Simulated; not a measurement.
**CaSi2: response to strain**

Aim: deform CaSi2 (equal xx and yy strain of +1 %) and compute stress, forces and field gradients with LAPW, PAW and all-electron datasets made for the crystal.

Program: an electronic-structure code. Level of theory: DFT LDA, scalar-relativistic. These are calculated values, not measurements.

## 1. The starting structure

It takes space group P-3m1 (No. 164, trigonal). The conventional cell has a = 3.850 Å, b = 3.850 Å, c = 5.200 Å, α = 90.00°, β = 90.00°, γ = 120.00°. Ca (site symmetry -3m) is surrounded by 6 Si at 3.04 Å. Si (site symmetry 3m) is surrounded by 3 Si at 2.45 Å and 3 Ca at 3.04 Å.

As a file:

```xyz
3
Lattice="3.8500 0.0000 0.0000 -1.9250 3.3342 0.0000 0.0000 0.0000 5.2000" Properties=species:S:1:pos:R:3 pbc="T T T"
Ca    0.0000    0.0000    0.0000
Si    0.0000    2.2228    2.0800
Si    1.9250    1.1114    3.1200
```

Atoms are numbered in the order of the input: Ca1, Si2, Si3.

## 2. The deformed structure

Space group P-3m1 before, P-3m1 after.

## 3. All-electron LAPW

Input file input.yaml:

```yaml
crystal:
  lattice:
    - [3.8885009601, 0.0, 0.0]
    - [-1.94425048, 3.3675406142, 0.0]
    - [0.0, 0.0, 5.2]
  atoms:
    - { symbol: Ca, position: [0.0, 0.0, 0.0] }
    - { symbol: Si, position: [0.3333333333, 0.6666666667, 0.4] }
    - { symbol: Si, position: [0.6666666667, 0.3333333333, 0.6] }
kpoints:
  mp_grid: { grid: [11, 11, 7] }
  band_path:
    path:
      - [0.0, 0.0, 0.0]
      - [0.5, 0.0, 0.0]
      - [0.3333333333, 0.3333333333, 0.0]
      - [0.0, 0.0, 0.0]
      - [0.0, 0.0, 0.5]
      - [0.5, 0.0, 0.5]
      - [0.3333333333, 0.3333333333, 0.5]
      - [0.0, 0.0, 0.5]
      - [0.5, 0.0, 0.5]
    npoints: 5
scf:
  occupations: { method: fermi_dirac, width: 0.08 }
hamiltonian:
  xc: lda
  pseudopotentials: { kind: all_electron, lapw: { basis_error: 0.0005 } }
output:
  forces: true
  stress: true
  eigenvalues: true
```

Run with:

```bash
$ dft run input.yaml --threads 1 --pin off --max-ram 4096MiB --backend cpu --events-out ev --progress --plain --runs-dir out
```

Log, shortened:

```text
LAPW: plane waves up to 7.403 Å⁻¹, error target 5.0e-4 eV per atom; small_component_spin mean_spin; Si in spheres of 1.237 Å, 12 of its electrons in bands, Dirac shells []; Ca in spheres of 1.389 Å, 16 of its electrons in bands, Dirac shells []
[...]
Pseudopotentials: kind: all_electron
Pseudopotential: Ca, LAPW, valence charge 16, Koelling and Harmon's equation, gaussian nucleus
Pseudopotential: Si, LAPW, valence charge 12, Koelling and Harmon's equation, gaussian nucleus
Functional definition: SPW92
[...]
Crystal: 3 atoms, lattice volume = 68.092 Å³
Basis set: ecut = 208.8199941524556 eV, 463 PW (Γ), exchange–correlation at level 2
Bands: 24, of which v1, the nominal top of the filled ones, is band 20 counted from 1 (19 counted from 0)
Symmetry: 12 space group operations
Space group: P-3m1 (ITA 164), of the structure as read, at distance tolerance 4.1e-5 Å
k-points: 94 of 847
[...]
SCF iter   1: F=—  HF=-34201.914404 eV  |F-HF|=—  |Δ(HF+E_count)|=         —  Δρ=2.33e-2  dr2=5.53e-1  ethr=1.38e-3  ⟨swp⟩=2.0  Hψ=14986  notcnv=0
[...]
the basis was enlarged: its passes take 113.7 KiB over the memory plan, 1 of 1 planned eigensolver slots
[...]
SCF iter   9: F=-34201.783299 eV  HF=-34201.783299 eV  |F-HF|=6.62e-9  |Δ(HF+E_count)|=   4.51e-8  Δρ=2.94e-6  dr2=8.25e-9  ethr=1.26e-9  ⟨swp⟩=3.0  Hψ=6943  notcnv=0
[...]
NSCF: frozen V_eff on 41 k-points
SCF converged after 9 iterations
Free energy (F): -34201.783299 eV
[...]
E sigma→0 (E₀):  -34201.779630 eV
Entropy (-TS):   -0.007339 eV (-2.446 meV/atom)
Fermi energy:    8.283914 eV
[...]
--- Forces (eV/Å), atoms counted from 1 ---
  atom   1  Ca    -0.00000000     0.00000000     0.00000000
  atom   2  Si    -0.00000000    -0.00000000     0.83181451
  atom   3  Si     0.00000000     0.00000000    -0.83181451
[...]
--- Stress (GPa, compression-positive) ---
       -4.905225       0.000000      -0.000000
        0.000000      -4.905225      -0.000000
       -0.000000      -0.000000      -7.704574
  P = ⅓ Tr σ = -5.8383 GPa (-58.383 kbar)
--- Band table (eV; the first three rows and the last of 94) ---
  k-point 0: bands = ["-320.4366", "-320.4308", "-320.4308", "-125.1989", "-125.1960", "-82.0533", "-82.0533", "-82.0443", "-82.0443", "-82.0301", "-82.0274", "-32.9626", "-14.2920", "-14.1476", "-14.1476", "-2.9620", "3.6683", "5.6783", "7.1613", "7.1613", "9.8071", "10.5728", "10.5728", [...]
[...]
```

It took 33 s on 1 thread of Arm Neoverse V1, shared host; peak memory 0.44 GiB.

This run gives: pressure -5.84 GPa; no gap; largest force 0.832 eV/Å.

## 4. Frozen-core PAW

Input file input.yaml:

```yaml
crystal:
  lattice:
    - [3.8885009601, 0.0, 0.0]
    - [-1.94425048, 3.3675406142, 0.0]
    - [0.0, 0.0, 5.2]
  atoms:
    - { symbol: Ca, position: [0.0, 0.0, 0.0] }
    - { symbol: Si, position: [0.3333333333, 0.6666666667, 0.4] }
    - { symbol: Si, position: [0.6666666667, 0.3333333333, 0.6] }
kpoints:
  mp_grid: { grid: [11, 11, 7] }
scf:
  occupations: { method: fermi_dirac, width: 0.08 }
hamiltonian:
  xc: lda
  pseudopotentials: { kind: paw }
output:
  forces: true
  stress: true
  eigenvalues: true
  efg: { contact_densities: true }
```

Run with:

```bash
$ dft run input.yaml --threads 1 --pin off --max-ram 4096MiB --backend cpu --events-out ev --progress --plain --runs-dir out
```

Log:

```text
Engine: dft
Pseudopotentials: kind: paw
Pseudopotential: Ca, paw, valence charge 10, recommended cutoff 420 eV (normal)
Pseudopotential: Si, paw, valence charge 4, recommended cutoff 420 eV (normal)
[... 1 set-up line as earlier in the session ...]
  exchange = slater_x
  correlation = pw_c
Crystal: 3 atoms, lattice volume = 68.092 Å³
Basis set: ecut = 420 eV, 1349 PW (Γ)
Bands: 13, of which v1, the nominal top of the filled ones, is band 9 counted from 1 (8 counted from 0)
[... 2 set-up lines as earlier in the session ...]
k-points: 94 of 847
Non-local potential: Ca, projectors of the file, l = 0: 3, l = 1: 2, l = 2: 2
Non-local potential: Si, projectors of the file, l = 0: 2, l = 1: 2, l = 2: 2
PAW form: soft (Blöchl's): semilocal exchange-correlation on the pseudo side does not see the compensation charge
PAW frozen core: Ca, regenerated for the run's functional, and the local potential with it (the file was generated under x = pbe(κ = 0.804, μ = 0.2195149727645171), c = pbe(β = 0.06672455060314922))
PAW frozen core: Si, regenerated for the run's functional, and the local potential with it (the file was generated under x = pbe(κ = 0.804, μ = 0.2195149727645171), c = pbe(β = 0.06672455060314922))
PAW one-centre angular grid: Ca, 110 points (default); XC on 64 Gauss nodes
PAW one-centre angular grid: Si, 110 points (default); XC on 64 Gauss nodes
Initial density: superposition of atomic densities (neutral atoms: chi_scale 0, normalization atom), corrected by the library's trained network
Initial wavefunctions: pseudopotential atomic-orbital guess
Functional: x = slater, c = lda
SCF iter   1: F=—  HF=-2991.012368 eV  |F-HF|=—  |Δ(HF+E_count)|=         —  Δρ=6.03e-3  dr2=2.04e-2  ethr=1.77e-3  ⟨swp⟩=7.2  Hψ=8994  notcnv=0
preconditioner: auto → none  [metal: Δε(μ)=0.101 eV  Ē_g=6.423 eV  σ=0.080 eV  W_gap=0.31  n_scr=8 (ndim 8)  ℏωp=14.2 eV  f_vac=0.000  D(μ)=0.34/eV (n_scr^D=0)  sad-step TF]
SCF iter   2: F=—  HF=-2991.010108 eV  |F-HF|=—  |Δ(HF+E_count)|=   2.26e-3  Δρ=3.64e-3  dr2=8.90e-3  ethr=1.14e-4  ⟨swp⟩=1.0  Hψ=1974  notcnv=0
SCF iter   3: F=—  HF=-2991.009635 eV  |F-HF|=—  |Δ(HF+E_count)|=   4.72e-4  Δρ=1.20e-3  dr2=3.89e-3  ethr=4.94e-5  ⟨swp⟩=2.0  Hψ=1891  notcnv=0
SCF iter   4: F=—  HF=-2991.008447 eV  |F-HF|=—  |Δ(HF+E_count)|=   1.19e-3  Δρ=2.47e-4  dr2=8.80e-5  ethr=2.16e-5  ⟨swp⟩=2.0  Hψ=1528  notcnv=0
SCF iter   5: F=—  HF=-2991.008435 eV  |F-HF|=—  |Δ(HF+E_count)|=   1.15e-5  Δρ=7.91e-5  dr2=1.55e-5  ethr=4.89e-7  ⟨swp⟩=2.6  Hψ=1973  notcnv=0
SCF iter   6: F=—  HF=-2991.008431 eV  |F-HF|=—  |Δ(HF+E_count)|=   4.22e-6  Δρ=2.48e-5  dr2=1.65e-6  ethr=8.64e-8  ⟨swp⟩=2.0  Hψ=1487  notcnv=0
SCF iter   7: F=-2991.008430 eV  HF=-2991.008430 eV  |F-HF|=3.70e-8  |Δ(HF+E_count)|=   5.13e-7  Δρ=3.85e-6  dr2=4.09e-8  ethr=5.56e-10  ⟨swp⟩=3.6  Hψ=5153  notcnv=0
SCF 1 converged in 7 iterations: F = -2991.008430 eV  dr2 = 4.09e-8
SCF converged after 7 iterations
Free energy (F): -2991.008430 eV
Harris-Foulkes:  -2991.008430 eV  (|F-HF|=3.70e-8)
Internal energy: -2991.001058 eV  (E = F + TS)
E sigma→0 (E₀):  -2991.004744 eV
Entropy (-TS):   -0.007372 eV (-2.457 meV/atom)
Fermi energy:    7.375443 eV
--- Per-component energies (eV) ---
  E_band       = -132.412339
  E_kinetic    = 355.848405
  E_local      = -833.068395  (includes V_loc(G=0)·N_el)
  E_nonlocal   = 120.374503
  E_hartree    = 279.481271
  E_xc         = -244.146095
  E_vxc        = -263.367523  (∫ρ·V_xc dr)
  E_paw        = -1787.948301  (= ΣΔE_a)
  E_vpaw       = -71.158412  (= ΣTr[D̂ρ^β])
  E_aug_tail   = 0.000007  (compensation charges beyond the density's cutoff)
  E_ewald      = -881.994281
  E_core_change = 0.451827  (= ΣΔE_core)
  E_smearing   = -0.007372  (= −TS)
  E_closure    = 0.000000  (closes the sum)
  Σ components = -2991.008430   (vs F -2991.008430, Δ=0.00e0)
--- Forces (eV/Å), atoms counted from 1 ---
  atom   1  Ca     0.00000000     0.00000000     0.00000000
  atom   2  Si     0.00000000    -0.00000000     0.82948187
  atom   3  Si    -0.00000000     0.00000000    -0.82948187
  max |Σ_I F_I| component: 1.39e-17 eV/Å
--- Stress (GPa, compression-positive) ---
       -4.897896       0.000000      -0.000000
        0.000000      -4.897896      -0.000000
       -0.000000      -0.000000      -7.670512
  P = ⅓ Tr σ = -5.8221 GPa (-58.221 kbar)
--- PAW observables at the nuclei: V_zz in 10²¹ V/m², potentials from the cell's mean, atoms counted from 1 ---
  atom   1  Ca V_zz =    +0.924864   η = 0.0000   by run symmetry: allowed
            electrostatic potential = -2213.073355 V   contact ρ = 40969.522825 e/Å³
  atom   2  Si V_zz =    -1.209460   η = 0.0000   by run symmetry: allowed
            electrostatic potential = -1358.999444 V   contact ρ = 12694.994178 e/Å³
  atom   3  Si V_zz =    -1.209460   η = 0.0000   by run symmetry: allowed
            electrostatic potential = -1358.999444 V   contact ρ = 12694.994178 e/Å³
--- Band table (eV; the first three rows and the last of 94) ---
  k-point 0: bands = ["-33.8766", "-15.2099", "-15.0646", "-15.0646", "-3.8715", "2.7649", "4.7714", "6.2533", "6.2533", "8.8925", "9.6639", "9.6639", "10.1406"]
  k-point 1: bands = ["-33.8766", "-15.2116", "-15.0645", "-15.0645", "-3.8221", "2.2855", "5.4114", "6.3043", "6.3043", "8.9139", "9.1861", "9.1861", "10.1210"]
  k-point 2: bands = ["-33.8766", "-15.2157", "-15.0644", "-15.0644", "-3.7037", "1.5791", "6.4348", "6.4348", "6.6069", "8.6572", "8.6572", "8.9661", "9.8407"]
  k-point 93: bands = ["-33.8640", "-15.1874", "-15.1680", "-15.1421", "-0.8852", "-0.2508", "2.9612", "4.5007", "4.8338", "7.7150", "9.5328", "9.7034", "10.7961"]
```

Wall time 6.2 s (1 thread of Arm Neoverse V1, shared host); peak memory 0.37 GiB.

Read from it: pressure -5.82 GPa; no gap; largest force 0.829 eV/Å; Vzz Ca1 0.92 (η = 0.00), Si2 -1.21 (η = 0.00) (10²¹ V/m²).

## 5. Datasets made for this crystal

Edit input.yaml of step 4 so:

```diff
@@ -15,3 +15,3 @@
   xc: lda
-  pseudopotentials: { kind: paw }
+  pseudopotentials: { kind: all_electron, datasets: crystal }
 output:
```

Run with:

```bash
$ dft run input.yaml --threads 1 --pin off --max-ram 4096MiB --backend cpu --events-out ev --progress --plain --runs-dir out
```

Log:

```text
hamiltonian.pseudopotentials.datasets: crystal makes datasets for this crystal and solves the spheres of its atoms anew in each pass: cutoff 220.0 eV, the density's 880.0 eV; for an error of 0.50 meV an atom under PBE, 1.5 meV for the cell; an energy difference from a run of another recipe may be off by several times the error for the cell, under r2SCAN by more, where some 0.1 meV an atom stays at smaller errors; Si in spheres of 1.233 Å, 4 of its electrons in bands; Ca in spheres of 1.376 Å, 10 of its electrons in bands
band count auto-derived: 14 (N_el = 18.0; filled up to band 9; 13 by the electrons, moments and atoms)
[... 2 set-up lines as earlier in the session ...]
Pseudopotential: Ca, paw, valence charge 10, recommended cutoff 220 eV (normal), Koelling and Harmon's equation, gaussian nucleus
Pseudopotential: Si, paw, valence charge 4, recommended cutoff 220 eV (normal), Koelling and Harmon's equation, gaussian nucleus
[... 3 set-up lines as earlier in the session ...]
Crystal: 3 atoms, lattice volume = 68.092 Å³
Basis set: ecut = 220 eV, 505 PW (Γ)
Bands: 14, of which v1, the nominal top of the filled ones, is band 9 counted from 1 (8 counted from 0)
[... 2 set-up lines as earlier in the session ...]
k-points: 94 of 847
Non-local potential: Ca, projectors of the file, l = 0: 2, l = 1: 2, l = 2: 2
Non-local potential: Si, projectors of the file, l = 0: 1, l = 1: 1
[... 1 set-up line as earlier in the session ...]
PAW one-centre angular grid: Ca, 110 points (default); XC on its mesh's 1969 points in the sphere
PAW one-centre angular grid: Si, 110 points (default); XC on its mesh's 1965 points in the sphere
Initial density: superposition of atomic densities (neutral atoms: chi_scale 0, normalization atom)
[... 2 set-up lines as earlier in the session ...]
iter 1 solved again at ethr=3.08e-3 eV; its pass at ethr=1.00e-1 eV (dr2=5.55e-1 eV) is discarded
SCF iter   1: F=—  HF=-34201.873474 eV  |F-HF|=—  |Δ(HF+E_count)|=         —  Δρ=2.58e-2  dr2=5.81e-1  ethr=3.08e-3  ⟨swp⟩=4.4  Hψ=8562  notcnv=0
preconditioner: auto → none  [metal: Δε(μ)=0.029 eV  Ē_g=7.068 eV  σ=0.080 eV  W_gap=0.09  n_scr=8 (ndim 8)  ℏωp=14.2 eV  f_vac=0.004  D(μ)=0.31/eV (n_scr^D=0)  sad-step TF]
SCF iter   2: F=—  HF=-34201.816051 eV  |F-HF|=—  |Δ(HF+E_count)|=   5.74e-2  Δρ=1.60e-2  dr2=2.26e-1  ethr=3.08e-3  ⟨swp⟩=2.1  Hψ=2641  notcnv=0  defer=3
iter 3 solved again at ethr=8.09e-5 eV; its pass at ethr=1.26e-3 eV (dr2=1.46e-2 eV) is discarded
SCF iter   3: F=—  HF=-34201.788587 eV  |F-HF|=—  |Δ(HF+E_count)|=   2.75e-2  Δρ=3.00e-3  dr2=1.56e-2  ethr=8.09e-5  ⟨swp⟩=2.4  Hψ=6914  notcnv=0  defer=23
SCF iter   4: F=—  HF=-34201.788729 eV  |F-HF|=—  |Δ(HF+E_count)|=   1.42e-4  Δρ=2.36e-3  dr2=1.51e-2  ethr=8.09e-5  ⟨swp⟩=4.2  Hψ=3882  notcnv=0  defer=5
SCF iter   5: F=—  HF=-34201.784272 eV  |F-HF|=—  |Δ(HF+E_count)|=   4.46e-3  Δρ=8.54e-4  dr2=2.02e-3  ethr=8.09e-5  ⟨swp⟩=2.9  Hψ=2689  notcnv=0  defer=7
SCF iter   6: F=—  HF=-34201.783889 eV  |F-HF|=—  |Δ(HF+E_count)|=   3.83e-4  Δρ=1.17e-4  dr2=1.11e-5  ethr=1.12e-5  ⟨swp⟩=3.9  Hψ=3578  notcnv=0  defer=3
SCF iter   7: F=—  HF=-34201.783893 eV  |F-HF|=—  |Δ(HF+E_count)|=   4.65e-6  Δρ=6.61e-5  dr2=8.37e-6  ethr=6.18e-8  ⟨swp⟩=4.5  Hψ=3462  notcnv=0
SCF iter   8: F=—  HF=-34201.783891 eV  |F-HF|=—  |Δ(HF+E_count)|=   1.88e-6  Δρ=3.70e-5  dr2=3.41e-6  ethr=4.65e-8  ⟨swp⟩=2.1  Hψ=2216  notcnv=0  defer=3
SCF iter   9: F=-34201.783890 eV  HF=-34201.783890 eV  |F-HF|=1.82e-8  |Δ(HF+E_count)|=   9.64e-7  Δρ=3.74e-6  dr2=2.04e-8  ethr=1.89e-8  ⟨swp⟩=3.0  Hψ=2550  notcnv=0  defer=3
SCF 1 converged in 9 iterations: F = -34201.783890 eV  dr2 = 2.04e-8
  Residual-converged pass: ⟨swp⟩=5.2  Hψ=3892  notcnv=0  max |occ|·‖R‖ = 6.4e-6 eV (tolerance 6.5e-6 eV)  dr2=1.22e-8  dr2_onsite=5.75e-9  max |Δocc| = 3.4e-8
SCF converged after 9 iterations
Free energy (F): -34201.783890 eV
Harris-Foulkes:  -34201.783890 eV  (|F-HF|=1.82e-8)
Internal energy: -34201.776551 eV  (E = F + TS)
E sigma→0 (E₀):  -34201.780221 eV
Entropy (-TS):   -0.007339 eV (-2.446 meV/atom)
Past the cutoff: the bands carry plane waves up to 1.75 times it, of which those up to 1.5 times it add -0.000111 eV an atom, each by itself; the spheres take 0.000098 eV an atom off the energy for waves past 1.75 times it
By the cutoff:   a pressure is off by up to 0.005 GPa (1.2 times the spheres' own share and the shells' term, over an atom's volume, and 0.004 GPa: a bound that held against runs at twice the plane waves)
Past the cutoffs: a stress includes 0.0011 GPa for waves and charges beyond them, in addition to the slope of what the spheres take
In the spheres:  the bands' charges fall short by 3.1e-7 e at most (sound up to 1e-3)
Fermi energy:    8.283886 eV
--- Per-component energies (eV) ---
  The terms above E_closure are by the made datasets' own strengths, without shells solved beside the bands.
--- Forces (eV/Å), atoms counted from 1 ---
  atom   1  Ca     0.00000000     0.00000000     0.00000000
  atom   2  Si     0.00000000    -0.00000000     0.83172892
  atom   3  Si    -0.00000000     0.00000000    -0.83172892
  max |Σ_I F_I| component: 1.11e-16 eV/Å
--- Stress (GPa, compression-positive) ---
       -4.907181       0.000000       0.000000
        0.000000      -4.907181      -0.000000
       -0.000000      -0.000000      -7.707072
  P = ⅓ Tr σ = -5.8405 GPa (-58.405 kbar)
--- PAW observables at the nuclei: V_zz in 10²¹ V/m², potentials from the cell's mean, atoms counted from 1 ---
  atom   1  Ca V_zz =    +0.933348   η = 0.0000   by run symmetry: allowed
            electrostatic potential = -2210.031948 V   contact ρ = 41013.126763 e/Å³
  atom   2  Si V_zz =    -1.240741   η = 0.0000   by run symmetry: allowed
            electrostatic potential = -1355.804023 V   contact ρ = 12703.794854 e/Å³
  atom   3  Si V_zz =    -1.240741   η = 0.0000   by run symmetry: allowed
            electrostatic potential = -1355.804023 V   contact ρ = 12703.794854 e/Å³
--- Band table (eV; the first three rows and the last of 94) ---
  k-point 0: bands = ["-32.9627", "-14.2921", "-14.1477", "-14.1477", "-2.9620", "3.6683", "5.6783", "7.1613", "7.1613", "9.8071", "10.5728", "10.5728"]
  k-point 1: bands = ["-32.9627", "-14.2939", "-14.1477", "-14.1477", "-2.9125", "3.1894", "6.3175", "7.2123", "7.2123", "9.8284", "10.0944", "10.0944"]
  k-point 2: bands = ["-32.9626", "-14.2979", "-14.1476", "-14.1476", "-2.7939", "2.4832", "7.3431", "7.3431", "7.5125", "9.5648", "9.5648", "9.8806"]
  k-point 93: bands = ["-32.9501", "-14.2696", "-14.2514", "-14.2255", "0.0238", "0.6579", "3.8697", "5.4059", "5.7388", "8.6225", "10.4412", "10.6120"]
```

Run time: 11 s. Hardware: 1 thread of Arm Neoverse V1, shared host; peak memory 0.42 GiB.

Result: pressure -5.84 GPa; no gap; largest force 0.832 eV/Å; Vzz Ca1 0.93 (η = 0.00), Si2 -1.24 (η = 0.00) (10²¹ V/m²).

## 6. Side by side

Stress (GPa, compression positive):

| method | xx | yy | zz | yz | xz | xy |
| --- | --- | --- | --- | --- | --- | --- |
| LAPW | -4.91 | -4.91 | -7.70 | 0.00 | 0.00 | 0.00 |
| PAW | -4.90 | -4.90 | -7.67 | 0.00 | 0.00 | 0.00 |
| crystal datasets | -4.91 | -4.91 | -7.71 | 0.00 | 0.00 | 0.00 |

Forces (eV/Å):

| atom | LAPW x | LAPW y | LAPW z | PAW x | PAW y | PAW z | crystal datasets x | crystal datasets y | crystal datasets z |
| --- | --- | --- | --- | --- | --- | --- | --- | --- | --- |
| Ca1 | 0.000 | 0.000 | 0.000 | 0.000 | 0.000 | 0.000 | 0.000 | 0.000 | 0.000 |
| Si2 | 0.000 | 0.000 | 0.832 | 0.000 | 0.000 | 0.829 | 0.000 | 0.000 | 0.832 |
| Si3 | 0.000 | 0.000 | -0.832 | 0.000 | 0.000 | -0.829 | 0.000 | 0.000 | -0.832 |

| method | pressure (GPa) | largest force (eV/Å) | Vzz Ca1 (10²¹ V/m²) | Vzz Si2 (10²¹ V/m²) | SCF cycles, by the record's count |
| --- | --- | --- | --- | --- | --- |
| LAPW | -5.84 | 0.832 | – | – | 9 |
| PAW | -5.82 | 0.829 | 0.92 | -1.21 | 7 |
| crystal datasets | -5.84 | 0.832 | 0.93 | -1.24 | 9 |

## 7. Outcome

```
                                 quantity                                              value
                                 pressure  LAPW -5.84, PAW -5.82, crystal datasets -5.84 GPa
largest shear or deviatoric stress (LAPW)                                           1.87 GPa
```

The largest part of the stress beyond the pressure is 1.87 GPa in size, in the zz component; the atoms are carried along and not relaxed. No run of the undeformed cell stands beside it, so pressure and stress hold what the given cell had before the change, as far as its symmetry allows. PAW: stress within 0.04 GPa of LAPW, forces within 3 meV/Å. Crystal datasets: stress within 0.01 GPa of LAPW, forces within 1 meV/Å.
